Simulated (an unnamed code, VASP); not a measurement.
**CaF2 in VASP and in the unnamed code**

The input POSCAR:

```
CaF2
1.0
    0.0000000000      2.5127500000      2.5127500000
    2.5127500000      0.0000000000      2.5127500000
    2.5127500000      2.5127500000      0.0000000000
Ca F
1 2
Direct
    0.0000000000      0.0000000000      0.0000000000
    0.2500000000      0.2500000000      0.2500000000
    0.7500000000      0.7500000000      0.7500000000
```

File INCAR.step1:

```
SYSTEM = CaF2
ALGO = Normal ; EDIFF = 1E-4
ENCUT = 520 ; GGA = PE
ISMEAR = 0 ; LASPH = .True.
LCHARG = .False. ; LREAL = .False.
LWAVE = .True. ; NBANDS = 19
NELM = 80 ; PREC = Accurate
SIGMA = 0.05
```

File INCAR.step2:

```
SYSTEM = CaF2
ALGO = Normal ; EDIFF = 1E-6
ENCUT = 520 ; ISIF = 2
ISMEAR = 0 ; ISTART = 1
LASPH = .True. ; LCHARG = .False.
LMIXTAU = .True. ; LREAL = .False.
LWAVE = .False. ; METAGGA = R2SCAN
NBANDS = 19 ; NELM = 80
PREC = Accurate ; SIGMA = 0.05
```

Contents of KPOINTS:

```
k-points
0
Gamma
  8 8 8
  0 0 0
```

Input for the unnamed code:

```yaml
crystal:
  lattice:
    - [0.0, 2.51275, 2.51275]
    - [2.51275, 0.0, 2.51275]
    - [2.51275, 2.51275, 0.0]
  atoms:
    - { symbol: Ca, position: [0.0, 0.0, 0.0] }
    - { symbol: F, position: [0.25, 0.25, 0.25] }
    - { symbol: F, position: [0.75, 0.75, 0.75] }
basis:
  ecutwfc: 500
kpoints:
  mp_grid: { grid: [8, 8, 8] }
hamiltonian:
  xc: r2scan
scf:
  occupations: { method: gaussian, width: 0.05 }
output:
  forces: true
  stress: true
  eigenvalues: true
```

Change from the starting cell: strain -0.080 along x and y, -0.080 along z, atoms carried along.

Alike in both runs: task single point; functional r2SCAN; k mesh 8 × 8 × 8; occupations gaussian, width 0.05 eV; no spin polarisation.

|  | VASP | unnamed code |
| --- | --- | --- |
| version | VASP 6.6.1 | unnamed code |
| potentials or method | VASP PAW PBE potentials, release 64 (Ca_sv, F) | scalar-relativistic, plane waves, PAW |
| plane-wave cutoff (eV) | 520 | 500 |
| valence electrons in the cell | 24 | 24 |

VASP gave:

- gap on the k mesh at the Fermi level (eV): 9.42
- least direct gap on the mesh (eV): 9.42
- pressure (GPa): 38.4

Task: What did the unnamed code give for the same quantities?

Result: gap on the k mesh at the Fermi level (eV): 9.43; least direct gap on the mesh (eV): 9.43; pressure (GPa): 36.2.

With one functional, cell and mesh, what is left measures potentials, basis and numerics.

Caveats: so large a pressure means that the cell lies far from this level's equilibrium, or that cutoff or potentials fall short (VASP); the potentials were made for another functional, which shifts forces and pressure (VASP). A k mesh can miss the band edges.
